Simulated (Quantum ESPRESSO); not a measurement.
Runs of Quantum ESPRESSO 7.5 on SnAs. Symmetry: Fm-3m, No. 225, cubic system. The conventional cell has a = 5.681 Å, b = 5.681 Å, c = 5.681 Å, α = 90.00°, β = 90.00°, γ = 90.00°. Around Sn (site symmetry m-3m) lie 6 As at 2.84 Å. Around As (site symmetry m-3m) lie 6 Sn at 2.84 Å. 

| task | level | potentials or basis | cell | k mesh | cutoff (eV) | SCF threshold | symmetry | form of the LDA correlation | mesh quality | gap on the mesh (eV) | pressure (GPa) | V0 of scaled cells (Å³/atom) | B0 (GPa) |
| --- | --- | --- | --- | --- | --- | --- | --- | --- | --- | --- | --- | --- | --- |
| equation of state | PBEsol | GBRV 1.5 PBEsol | as given | 8 × 8 × 8 | 925 | 4e-10 Ry | - | - | not flagged | - | - | (c) | 71 |
| single point | PBEsol | GBRV 1.5 PBEsol | as given | 8 × 8 × 8 | 925 | 4e-10 Ry | - | - | not flagged | none | 1.3 | - | - |
| single point | PBEsol | GBRV 1.5 PBEsol | atoms moved at random, drawn with an rms of 0.05 Å | 8 × 8 × 8 | 925 | 4e-10 Ry | - | - | not flagged | none | 1.4 | - | - |
| equation of state | r2SCAN | SG15 PBE 1.2 | as given | 6 × 6 × 6 | 952 | 1e-08 Ry | off | - | not flagged | - | - | (a) | 70 |
| band structure | LDA | GBRV 1.5 LDA | as given | 8 × 8 × 8 | 925 | 4e-10 Ry | - | PZ81 | not flagged | none | -0.3 | - | - |
| band structure | PBEsol | GBRV 1.5 PBEsol | as given | 8 × 8 × 8 | 925 | 4e-10 Ry | - | - | not flagged | none | 1.3 | - | - |
| band structure | r2SCAN | SG15 PBE 1.2 | as given | 6 × 6 × 6 | 952 | 1e-08 Ry | off | - | coarse | none | 2.5 | - | - |
| equation of state | LDA | GBRV 1.5 LDA | as given | 8 × 8 × 8 | 925 | 4e-10 Ry | - | PZ81 | not flagged | - | - | 22.86 | 75 |
| single point | PBE | SG15 PBE 1.2 | as given | 5 × 5 × 5 | 952 | 4e-10 Ry | - | - | coarse | none | (b) | - | - |

Alike in all rows: no spin polarisation; smearing fermi-dirac 0.05 eV.

Problem. Estimate the missing entries.

Solution. (a) 23.69; (b) 4.5; (c) 23.38.

Caveats: some runs use coarse meshes; spin-orbit coupling is left out, which moves the levels of the heavy elements (some runs); the potentials were made for another functional, which shifts forces and pressure (some runs); some levels on the path didn't converge (some runs).

A k mesh can miss the band edges, and the runs leave out spin-orbit coupling on As, Sn.

A gap of «none» marks a metal or a gap under the smearing width.

Time and hardware: 9 timed runs behind this (inputs of 2 atoms) took 11 s to 20 min of wall time each (median 1.9 min), on 2 MPI ranks of Arm Neoverse N1 or Arm Neoverse V2. Of these: PBE single point, 11 s; PBEsol band structure, 66 s; LDA band structure, 69 s; PBEsol equation of state, 2.5 min; r2SCAN band structure, 4.1 min; r2SCAN equation of state, 20 min. Launch command of the longest: `OMP_NUM_THREADS=1 mpirun -n 2 pw.x -nk 2 -in pw.in > pw.out`. This isn't a like-for-like benchmark. The hosts were shared, so the times are rough.
